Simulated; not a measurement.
Here is a calculation.

File input.yaml:

```yaml
crystal:
  lattice:
    - [1.58090606, -4.24111568, 0.0]
    - [1.58090606, 4.24111568, 0.0]
    - [0.0, 0.0, 3.0951265]
  atoms:
    - { symbol: W, position: [0.14461477, 0.85538523, 0.25] }
    - { symbol: W, position: [0.85538523, 0.14461477, 0.75] }
    - { symbol: B, position: [0.43897816, 0.56102184, 0.25] }
    - { symbol: B, position: [0.56102184, 0.43897816, 0.75] }
hamiltonian:
  xc: pbe
  pseudopotentials: { kind: paw }
kpoints:
  mp_grid: { grid: [7, 7, 7] }
scf:
  occupations: { method: fermi_dirac, width: 0.05 }
phonons:
  method: dfpt
```

Potentials or basis: built-in PAW.

Launch:

```sh
$ dft run input.yaml --threads 2 --pin off --max-ram 5632MiB --backend cpu --events-out ev --progress --plain --runs-dir out
```

(1) What does it give for the highest phonon frequency at Γ?

(2) Predict the band gap on the k mesh.

## Answers

(1) 667 cm⁻¹.

(2) none (metal or under the smearing width).
